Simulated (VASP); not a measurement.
YSb: single point with PBE

YSb, a wire with vacuum:

```
Y Sb
1.0
     9.00000    0.00000    0.00000
     0.00000    9.30000    0.00000
     0.00000    0.00000    5.58387
Y Sb
1 1
Direct
  0.50000 0.50000 0.00000
  0.50000 0.50000 0.50000
```

```yaml
Program: VASP 6.6.1
Task: single point
Functional: PBE
Potentials_or_basis: VASP PAW PBE potentials, release 64 (Y_sv, Sb)
Cutoff: 520 eV
k_mesh: 1 × 1 × 12
Occupations: gaussian, width 0.05 eV
Spin: collinear spin, typed start
Starting_moments: "[1.5, 0.5] μB"
```

```
Band gap on the k mesh                                : 0.50 eV, direct
Net moment                                            : 0.00 μB per cell
Valence electrons inside the program's atomic spheres : Y 9.38; Sb 2.53
```

Levels at points of the mesh, in eV from the valence-band top:
Spin up:
| k point | band 5 | band 6 | band 7 | band 8 | band 9 | band 10 | band 11 | band 12 |
| --- | --- | --- | --- | --- | --- | --- | --- | --- |
| (0.00, 0.00, 0.00) | -7.89 | -0.22 | -0.21 | 0.00 | 0.50 | 1.07 | 1.07 | 1.14 |
| (0.00, 0.00, 0.50) | -7.25 | -2.56 | -0.95 | -0.95 | 0.72 | 1.21 | 1.23 | 2.92 |
Spin down:
```tsv
k point	band 4	band 5	band 6	band 7	band 8	band 9	band 10	band 11	band 12	band 13
(0.00, 0.00, 0.00)	-23.76	-7.89	-0.22	-0.21	0.00	0.50	1.07	1.07	1.14	1.16
(0.00, 0.00, 0.50)	-23.76	-7.25	-2.56	-0.95	-0.95	0.72	1.21	1.23	2.92	2.95
```

Wall time 2.1 min on 1 thread of Intel(R) Xeon(R) 6975P-C (Granite Rapids), with other jobs on the host, peak memory 0.7 GiB.

Caveat: spin-orbit coupling is left out, which moves the levels of the heavy elements. Expect the measured gap to be larger: semilocal functionals such as PBE lack the derivative discontinuity.
